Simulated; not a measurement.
**What a strained Nb2O5 layer does to its nuclei**

Cell: a structure deposited in the COD whose atoms were relaxed with PBE, the cell held.

```xyz
14
Lattice="6.3650 -2.4400 0.0000 6.3650 2.4400 0.0000 -1.4437 0.0000 5.3693" Properties=species:S:1:pos:R:3 pbc="T T T"
Nb    7.0626    1.2621    4.0157
Nb    3.5019    1.2621    4.0382
Nb    4.2237   -1.2621    1.3536
Nb    7.7844   -1.2621    1.3311
O     4.2226   -0.2746    2.8638
O     6.3418   -0.2746    5.1902
O     7.0637    0.2746    2.5055
O     4.9444    0.2746    0.1791
O     8.8522    0.3526    4.6810
O     1.7123    0.3526    3.3729
O     2.4341   -0.3526    0.6883
O     9.5740   -0.3526    1.9964
O     5.2822    1.9661    4.0270
O     6.0041   -1.9661    1.3423
```

Atoms are numbered from 1 in the order listed; like atoms form one site, named after its first atom.

Method: Kohn–Sham DFT, PBE, plane waves and PAW, scalar-relativistic, 420 eV cutoff, Γ-centred 5×5×5 k-points, Fermi–Dirac smearing 0.02 eV.

The cell is stretched along z (the third Cartesian axis of the run's cell), x and y held, and the ions relax again each time.

```
strain along z (%)  Nb: V along z (10²¹ V/m²)  O5: V along z (10²¹ V/m²)  O9: V along z (10²¹ V/m²)  O13: V along z (10²¹ V/m²)
                -3                       1.84                      -0.39                      -0.30                       -1.25
                -2                       1.76                      -0.32                      -0.27                       -1.29
                -1                          ?                          ?                          ?                           ?
                 0                       1.91                      -0.17                      -0.19                       -1.39
                +1                       2.05                      -0.10                      -0.15                       -1.44
                +2                       2.18                      -0.04                      -0.12                       -1.50
                +3                       2.24                       0.04                      -0.10                       -1.56
```

Problem. Estimate the row at -1 % from the others.

Solution. Nb: 1.83; O5: -0.25; O9: -0.22; O13: -1.34. Worked for Nb: a straight line through the other 6 rows has a slope of 0.077 × 10²¹ V/m² per per cent of strain and gives 1.91 at -1 %, against 1.83 from the run; the rows don't lie on one smooth curve, and relaxations that stop at forces of about 0.02 eV/Å can cause such scatter. Worked for O5: a straight line through the other 6 rows has a slope of 0.072 × 10²¹ V/m² per per cent of strain and gives -0.25 at -1 %, against -0.25 from the run, so the response is nearly linear here.

At this cell the PBE pressure is 5 GPa, so with PBE the cell would grow if it were relaxed. Without spin–orbit coupling (the program notes it for Nb) the gradients can shift by some per cent, and by up to a factor of two, as the program warns.

Run times: 7 timed runs behind this (inputs of 14 atoms) took 21 to 29 s of wall time each (median 23 s), on 4 threads of Intel Xeon Platinum 8488C (Sapphire Rapids). Launch command: `dft run input.yaml --threads 4 --pin off --max-ram 8192MiB --backend cpu --events-out ev --progress --plain --runs-dir out`. The hosts were shared with other jobs. The program was a development build.
